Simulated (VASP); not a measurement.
Crystal: CuPd (Skaergaardite).

```
Pd Cu
1.0
     2.98800    0.00000    0.00000
     0.00000    2.98800    0.00000
     0.00000    0.00000    2.98800
Pd Cu
1 1
Direct
  0.50000 0.50000 0.50000
  0.00000 0.00000 0.00000
```

* Program: VASP 6.6.1
* Task: relaxation of cell and atoms
* Functional: PBEsol
* Potentials or basis: VASP PAW PBE potentials, release 64 (Pd, Cu)
* Cutoff: 600 eV
* k mesh: 9 × 9 × 9
* Occupations: fermi-dirac, width 0.2 eV
* Spin: no spin polarisation

At the start: pressure -4.1 GPa; volume 13.34 Å³/atom.

Task: How do energy, volume and symmetry change on relaxing?

Result: Over 3 steps the energy falls by 4.1 meV/atom and the volume is 13.03 Å³/atom (-2.3 %); space group Pm-3m (No. 221, to 0.05 Å).

Step by step:
| step | energy change (eV) | largest force (eV/Å) | pressure (GPa) | volume (Å³) |
| --- | --- | --- | --- | --- |
| 1 | 0.0000 | 0.0000 | -4.07 | 26.68 |
| 2 | 0.0019 | 0.0000 | 4.86 | 25.39 |
| 3 | -0.0082 | 0.0000 | -0.05 | 26.06 |

Final structure:
```cif
data_structure
_symmetry_space_group_name_H-M 'P 1'
_symmetry_Int_Tables_number 1
_cell_length_a 2.9647
_cell_length_b 2.9647
_cell_length_c 2.9647
_cell_angle_alpha 90.000
_cell_angle_beta 90.000
_cell_angle_gamma 90.000
_cell_volume 26.06
loop_
_atom_site_label
_atom_site_type_symbol
_atom_site_fract_x
_atom_site_fract_y
_atom_site_fract_z
_atom_site_occupancy
Pd1 Pd 0.50000 0.50000 0.50000 1
Cu1 Cu 0.00000 0.00000 0.00000 1
```

Caveat: the PAW data sets were made with another functional, which shifts forces and pressure a little.

Time and hardware: the PBEsol cell relaxation behind this (2 atoms in its input) took 53 s on one MPI rank of Intel Xeon Platinum 8488C (Sapphire Rapids). Launch command: `mpirun -np 1 vasp_std > vasp.out`. The host was shared with other jobs, which can slow a run.
